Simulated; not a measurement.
This InGaTe₂ structure is the end of a relaxation. It was relaxed at this level from a Materials Project cell.

Method: DFT PBE, scalar-relativistic, plane waves, PAW. Cutoff 420 eV, Γ-centred mesh, Gaussian smearing, no spin polarisation.

```cif
data_structure
_symmetry_space_group_name_H-M 'P 1'
_symmetry_Int_Tables_number 1
_cell_length_a 6.9503
_cell_length_b 6.9503
_cell_length_c 6.9503
_cell_angle_alpha 103.956
_cell_angle_beta 103.956
_cell_angle_gamma 121.174
_cell_volume 250.24
loop_
_atom_site_label
_atom_site_type_symbol
_atom_site_fract_x
_atom_site_fract_y
_atom_site_fract_z
_atom_site_occupancy
In1 In 0.75000 0.75000 0.00000 1
In2 In 0.25000 0.25000 0.00000 1
Ga1 Ga 0.25000 0.75000 0.50000 1
Ga2 Ga 0.75000 0.25000 0.50000 1
Te1 Te 0.17100 0.67100 0.84200 1
Te2 Te 0.67100 0.82900 0.50000 1
Te3 Te 0.32900 0.17100 0.50000 1
Te4 Te 0.82900 0.32900 0.15800 1
```

Energies over the elements count from the elements' standard structures at the same level, with no fitted energy shifts.

Question: Find its symmetry and describe it.

Answer: I4/mcm (No. 140). Conventional cell: a = 8.562 Å, c = 6.827 Å. Around In lie 2 In at 3.41 Å, 8 Te at 3.60 Å and 4 Ga at 4.28 Å; around Ga lie 4 Te at 2.68 Å, 2 Ga at 3.41 Å and 4 In at 4.28 Å; Te is surrounded by 2 Ga at 2.68 Å and 4 In at 3.60 Å.

Question: How far does it lie from the elements in energy?

Answer: −0.30 eV/atom. It lies below the elements, which doesn't yet make it stable against other compounds or structures.

Question: Is it a metal?

Answer: There is no gap on the 8×8×8 mesh, but valence and conduction bands overlap by only 0.08 eV, so at this level it is a semimetal.

The last run used an 8×8×8 mesh for its 8-atom cell and Gaussian smearing of 0.10 eV. These runs have no spin–orbit coupling, which can matter for Te. The zero gap may come from the functional, which often closes small gaps, or the cell may be a true semimetal. The reference form of Te is held partly by dispersion forces, which this level lacks. A later test with randomly moved atoms ended 4 meV/atom lower on a coarse mesh, in I4cm at a loose tolerance, which is no clear verdict on its stability.

Wall time of the runs with 8 atoms in the input, where recorded: PBE single point, 9 s; PBE cell relaxation (2 runs), 85 s to 2.3 min each. They ran on one thread of Intel Xeon 6975P-C (Granite Rapids). Launch command: `dft run input.yaml --threads 1 --pin off --max-ram 2560MiB --backend cpu --events-out ev --progress --plain --runs-dir out`. This isn't a like-for-like benchmark. The hosts were shared, so the times are rough. The program was a development build.
